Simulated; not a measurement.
# Li2Se: the effect of functional

Li2Se:

```
Se Li
1.0
     0.00000    3.00250    3.00250
     3.00250    0.00000    3.00250
     3.00250    3.00250    0.00000
Se Li
1 2
Direct
  0.00000 0.00000 0.00000
  0.75000 0.75000 0.75000
  0.25000 0.25000 0.25000
```

Alike in all runs:

* Program: an electronic-structure code
* Task: band structure
* Potentials or basis: all-electron LAPW, scalar-relativistic
* Basis error allowed: 0.002 eV/atom
* k mesh: 8 × 8 × 8
* Occupations: fermi-dirac, width 0.05 eV
* Spin: no spin polarisation

```tsv
functional	cutoff	gap on the mesh (eV)	pressure (GPa)
LDA	151 eV (chosen from the basis error)	2.81	-2.6
PBEsol	151 eV (chosen from the basis error)	?	?
r2SCAN	150 eV (chosen from the basis error)	3.49	-0.3
```

**Question.** What does the run with functional PBEsol give?

**Answer.** gap on the mesh 2.84 eV; pressure -1.0 GPa.

Runs at the PBE level aren't shown here.

Wall times with 3 atoms in the input: PBEsol band structure, 2.8 s; r2SCAN band structure, 3.6 s; LDA band structure, 3.8 s. They ran on 2 threads of Intel Xeon Platinum 8375C (Ice Lake). Each time covers all that its run computed. The hosts were shared with other jobs. The program was a development build.
